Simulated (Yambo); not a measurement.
# AlP (F-43m) in Yambo: further runs

One crystal, AlP, is run at these levels: PBE; tasks: optical spectrum, optical spectrum by the Bethe-Salpeter equation.

Program: Yambo 5.3.0. These are calculated values, not measurements. Logs are shortened: lines on timing, memory, paths and dates and some standing lists are left out, and cuts for length are marked.

**Experimental background.**

From a printed reference work, data compilation, for a bulk crystal of AlP at 4.2 K: band gap 2.505 eV (indirect).

How close the calculation comes is told below.

## Step 1: The crystal as given

The structure is cubic, space group F-43m (No. 216). The conventional cell has a = 5.451 Å, b = 5.451 Å, c = 5.451 Å, α = 90.00°, β = 90.00°, γ = 90.00°. P (site symmetry -43m) is surrounded by 4 Al at 2.36 Å. Around Al (site symmetry -43m) lie 4 P at 2.36 Å.

## Step 2: Optical spectrum, PBE

Contents of optics2.in:

```
optics
chi
tddft
Chimod= "ALDA"
% BndsRnXd
 1 | 29 |
%
NGsBlkXd= 3 Ry
% LongDrXd
 1 | 0 | 0 |
%
% QpntsRXd
 1 | 1 |
%
% EnRngeXd
 0 | 20 | eV
%
% DmRngeXd
 0.1 | 0.1 | eV
%
ETStpsXd= 200
FxcGRLc= 3 Ry
VXCRLvcs= 3 Ry
```

Contents of scf.in:

```
&CONTROL
  calculation = 'scf'
  prefix = 'pwscf'
  outdir = './tmp'
  pseudo_dir = './pseudo'
/
&SYSTEM
  ibrav = 0
  nat = 2
  ntyp = 2
  ecutwfc = 44
  nbnd = 9
  occupations = 'smearing'
  smearing = 'fd'
  degauss = 0.00367493
  force_symmorphic = .true.
/
&ELECTRONS
  conv_thr = 4d-10
  electron_maxstep = 120
  mixing_beta = 0.5
/
ATOMIC_SPECIES
P     30.9738 P.upf
Al    26.9815 Al.upf
CELL_PARAMETERS angstrom
   0.0000000000    2.7255000000    2.7255000000
   2.7255000000    0.0000000000    2.7255000000
   2.7255000000    2.7255000000    0.0000000000
ATOMIC_POSITIONS crystal
P      0.7500000000    0.7500000000    0.7500000000
Al     0.0000000000    0.0000000000    0.0000000000
K_POINTS automatic
12 12 12 0 0 0
```

Contents of nscf.in:

```
&CONTROL
  calculation = 'nscf'
  prefix = 'pwscf'
  outdir = './tmp'
  pseudo_dir = './pseudo'
/
&SYSTEM
  ibrav = 0
  nat = 2
  ntyp = 2
  ecutwfc = 44
  nbnd = 34
  occupations = 'fixed'
  force_symmorphic = .true.
/
&ELECTRONS
  conv_thr = 1d-08
  diago_full_acc = .true.
  diago_thr_init = 1d-06
/
ATOMIC_SPECIES
P     30.9738 P.upf
Al    26.9815 Al.upf
CELL_PARAMETERS angstrom
   0.0000000000    2.7255000000    2.7255000000
   2.7255000000    0.0000000000    2.7255000000
   2.7255000000    2.7255000000    0.0000000000
ATOMIC_POSITIONS crystal
P      0.7500000000    0.7500000000    0.7500000000
Al     0.0000000000    0.0000000000    0.0000000000
K_POINTS automatic
12 12 12 0 0 0
```

Potentials or basis: PseudoDojo 0.4.1 SR PBE standard.

Started as:

```bash
> OMP_NUM_THREADS=1 pw.x -in scf.in > scf.out
> OMP_NUM_THREADS=1 pw.x -in nscf.in > nscf.out
> cd tmp/pwscf.save; p2y; mv SAVE ../..; cd ../..
> OMP_NUM_THREADS=1 yambo
> OMP_NUM_THREADS=1 yambo -F optics2.in -J optics2 -C optics2_out
```

Yambo's report:

```text
[... sections 02.01 to 02.04 as in the set-up run ...]

  [02.05] Energies & Occupations
  ==============================

  [X] === General ===
  [X] Electronic Temperature                        :  0.000000  0.000000 [eV K]
  [X] Bosonic    Temperature                        :  0.000000  0.000000 [eV K]
  [X] Finite Temperature mode                       : no
  [X] El. density                                   :  0.19757E+24 [cm-3]
  [X] Fermi Level                                   :  5.078433 [eV]

  [X] === Gaps and Widths ===
  [X] Conduction Band Min                           :  1.566638 [eV]
  [X] Valence Band Max                              :  0.000000 [eV]
  [X] Filled Bands                                  :   4
  [X] Empty Bands                                   :    5   34
  [X] Direct Gap                                    :  3.326307 [eV]
  [X] Direct Gap localized at k                     :  1
  [X] Indirect Gap                                  :  1.566638 [eV]
  [X] Indirect Gap between kpts                     :    1   43
  [X] Last valence band width                       :  2.830581 [eV]
  [X] 1st conduction band width                     :  2.792122 [eV]

 [03] Transferred momenta grid and indexing
 ==========================================

 IBZ Q-points                                      :   72
 BZ  Q-points                                      :  1728

 K/Q-points units:
 rlu = crystal or reduced units; cc = cartesian coordinates; iku = interal k-units

 Q [ 1]         [rlu]:  0.000000  0.000000  0.000000
 Q [ 2]         [rlu]:  0.74145E-19  0.74145E-19  0.83333E-01
 Q [ 3]         [rlu]: -0.23536E-17 -0.23536E-17  0.16667
 Q [ 4]         [rlu]: -0.29636E-17 -0.29636E-17  0.25000
 Q [ 5]         [rlu]: -0.47072E-17 -0.47072E-17  0.33333
 Q [ 6]         [rlu]: -0.36943E-16 -0.91874E-17  0.41667
 Q [ 7]         [rlu]:  0.59272E-17  0.59272E-17 -0.50000
 Q [ 8]         [rlu]: -0.49529E-17  0.83333E-01  0.83333E-01
 Q [ 9]         [rlu]: -0.11302E-16  0.83333E-01  0.16667
 Q [10]         [rlu]:  0.14829E-18  0.83333E-01  0.25000
 Q [11]         [rlu]: -0.29636E-17  0.83333E-01  0.33333
 Q [12]         [rlu]:  0.38060E-16  0.83333E-01  0.41667
 Q [13]         [rlu]:  0.16301E-16  0.83333E-01  0.50000
 Q [14]         [rlu]: -0.18132E-17  0.83333E-01 -0.41667
 Q [15]         [rlu]: -0.82016E-18  0.83333E-01 -0.33333
 Q [16]         [rlu]:  0.27459E-16  0.83333E-01 -0.25000
 Q [17]         [rlu]:  0.29636E-17  0.83333E-01 -0.16667
 Q [18]         [rlu]:  0.23536E-17  0.83333E-01 -0.83333E-01
 Q [19]         [rlu]: -0.99059E-17  0.16667      0.16667
 Q [20]         [rlu]:  0.74145E-19  0.16667      0.25000
 Q [21]         [rlu]: -0.13729E-16  0.16667      0.33333
 Q [22]         [rlu]: -0.29636E-17  0.16667      0.41667
 Q [23]         [rlu]: -0.97110E-17  0.16667      0.50000
 Q [24]         [rlu]: -0.25089E-16  0.16667     -0.41667
 Q [25]         [rlu]:  0.59272E-17  0.16667     -0.33333
 Q [26]         [rlu]:  0.91874E-17  0.16667     -0.25000
 Q [27]         [rlu]:  0.27459E-16  0.16667     -0.16667
 Q [28]         [rlu]:  0.22051E-17  0.25000      0.25000
 Q [29]         [rlu]:  0.50779E-17  0.25000      0.33333
 Q [30]         [rlu]: -0.32611E-16  0.25000      0.41667
 Q [31]         [rlu]:  0.22525E-16  0.25000      0.50000
 Q [32]         [rlu]: -0.59316E-18  0.25000     -0.41667
 Q [33]         [rlu]:  0.65919E-16  0.25000     -0.33333
 Q [34]         [rlu]:  0.59272E-17  0.25000     -0.25000
 Q [35]         [rlu]: -0.19812E-16  0.33333      0.33333
 Q [36]         [rlu]:  0.25760E-17  0.33333      0.41667
 Q [37]         [rlu]: -0.21189E-17  0.33333      0.50000
 Q [38]         [rlu]:  0.78036E-16  0.33333      0.58333
 Q [39]         [rlu]: -0.59316E-18  0.33333     -0.33333
 Q [40]         [rlu]:  0.36751E-17  0.41667      0.41667
 Q [41]         [rlu]: -0.12971E-15  0.41667      0.50000
 Q [42]         [rlu]:  0.53868E-17  0.41667      0.58333
 Q [43]         [rlu]: -0.44101E-17 -0.50000     -0.50000
 Q [44]         [rlu]:  0.083333  0.166667  0.250000
 Q [45]         [rlu]:  0.083333  0.166667  0.333333
 Q [46]         [rlu]:  0.083333  0.166667  0.416667
 Q [47]         [rlu]:  0.083333  0.166667  0.500000
 Q [48]         [rlu]:  0.083333  0.166667 -0.416667
 Q [49]         [rlu]:  0.083333  0.250000  0.333333
 Q [50]         [rlu]:  0.083333  0.250000  0.416667

 Remaining 22 points informations can be written running with -fatlog

 [WARNING] [Xd] User bands 1-29 break level degeneracy

 [04] Dipoles
 ============

  [04.01] Setup: observables and procedures
  =========================================

  [WF-Oscillators/G space/Transverse up loader] Normalization (few states)  min/max  :  0.22050E-17   1.0000

  [WR./optics2//ndb.dipoles]------------------------------------------------------
   Brillouin Zone Q/K grids (IBZ/BZ)                :    72  1728    72  1728
   RL vectors                                       :  1893 [WF]
   Fragmentation                                    : yes
   Electronic Temperature                           :  0.000000 [K]
   Bosonic    Temperature                           :  0.000000 [K]
   DIP band range                                   :   1  29
   DIP band range limits                            :   4   5
   DIP e/h energy range                             : -1.000000 -1.000000 [eV]
   RL vectors in the sum                            :  1893
   [r,Vnl] included                                 : yes
   Bands ordered                                    : yes
   Direct v evaluation                              : no
   Approach used                                    : G-space v
   Dipoles computed                                 : R V P [G-space]
   Wavefunctions                                    : Perdew, Burke & Ernzerhof(X)+Perdew, Burke & Ernzerhof(C)

  [WARNING] [r,Vnl^pseudo] included in position and velocity dipoles.

  [WARNING] In case H contains other non local terms, these are neglected

 [05] Optics
 ===========

 [xc] Functional : Perdew, Burke & Ernzerhof(X)+Perdew, Burke & Ernzerhof(C)
 [xc] LIBXC used to calculate xc functional
  PP Number of Atomic Species                      :  2
  NLCC RL compoments                               :  10849
 [X-CG] R(p) Tot o/o(of R):    6272  172800     100
```

Run time: 44 s. Hardware: 1 thread of Arm Neoverse V2, shared host; peak memory 0.44 GiB.

Results:

- Band gap on the k mesh, mean-field level: 1.57 eV, indirect (least direct gap 3.33 eV)
- Absorption peak: 4.52 eV
- Electronic dielectric constant along the field: 8.12
- Electronic dielectric constant along the field, independent particles: 8.71

Dielectric function (along the field direction of the input):
| energy (eV) | real part | imaginary part |
| --- | --- | --- |
| 0.30 | 8.15 | 0.14 |
| 1.31 | 8.68 | 0.18 |
| 2.31 | 10.31 | 0.33 |
| 3.32 | 16.10 | 1.79 |
| 4.42 | 10.66 | 24.86 |
| 5.43 | -1.00 | 12.70 |
| 6.43 | -4.93 | 6.88 |
| 7.54 | -2.90 | 4.28 |
| 8.54 | -2.03 | 2.33 |
| 9.55 | -1.85 | 2.12 |
| 10.65 | -1.61 | 1.33 |
| 11.66 | -1.28 | 0.79 |
| 12.66 | -0.73 | 0.68 |
| 13.77 | -0.56 | 0.44 |
| 14.77 | -0.16 | 0.30 |
| 15.78 | -0.10 | 0.36 |
| 16.88 | 0.02 | 0.27 |
| 17.89 | 0.15 | 0.19 |
| 18.89 | 0.18 | 0.16 |
| 20.00 | 0.34 | 0.13 |

Caveat: the LDA kernel is used on GGA states, which is inconsistent by a few percent; these spectra lack excitons.

[end of part 1 of 2]
